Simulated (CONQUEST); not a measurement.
A run of CONQUEST 1.3:

File Conquest_input:

```
IO.Title Bi2S2O
IO.Coordinates coords.dat
IO.FractionalAtomicCoords T
IO.Iprint 2
IO.Iprint_init 1
General.NumberOfSpecies 3
General.PseudopotentialType hamann
AtomMove.TypeOfRun static
AtomMove.FullStress T
Grid.GridCutoff 100
DM.SolutionMethod diagon
Diag.MPMesh T
Diag.GammaCentred T
Diag.MPMeshX 7
Diag.MPMeshY 7
Diag.MPMeshZ 2
Diag.kT 0.00183747
minE.SCTolerance 1e-6
SC.MaxIters 100
IO.AtomChargeOutput T
SC.KerkerPreCondition T
SC.KerkerFactor 0.3
SC.LinearMixingFactor 0.3
%block ChemicalSpeciesLabel
1 208.980 Bi
2 32.070 S
3 16.000 O
%endblock
```

coords.dat

```
    7.4721686961     0.0000000000     0.0000000000
    0.0000000000     7.4721686961     0.0000000000
    0.0000000000     0.0000000000    26.5517472985
10
  0.4911260000   0.9971480000   0.5909420000 1 T T T
  0.0066640000   0.4996860000   0.4155320000 1 T T T
  0.0038360000   0.4867790000   0.8646370000 1 T T T
  0.5020520000   0.9950620000   0.1312020000 1 T T T
  0.0104410000   0.5040290000   0.6864700000 2 T T T
  0.4949930000   0.9986500000   0.3141900000 2 T T T
  0.5031870000   0.0043690000   0.8981170000 2 T T T
  0.0069370000   0.4983120000   0.1038260000 2 T T T
  0.5072110000   0.4995570000   0.5025500000 3 T T T
  0.9937330000   0.9998290000   0.4992450000 3 T T T
```

Potentials or basis: PseudoDojo NC PBE, DZP, grid cutoff 100 Ha.

Launch:

```sh
$ OMP_NUM_THREADS=1 Conquest
```

Hardware: 1 thread of Intel(R) Xeon(R) 6975P-C (Granite Rapids) (shared host).

How long does it take, and how much memory?

It took 3.1 min on 1 thread of Intel(R) Xeon(R) 6975P-C (Granite Rapids), with other jobs on the host, peak memory 0.93 GiB. Counts: scf iterations 25, k points 50, basis 150.
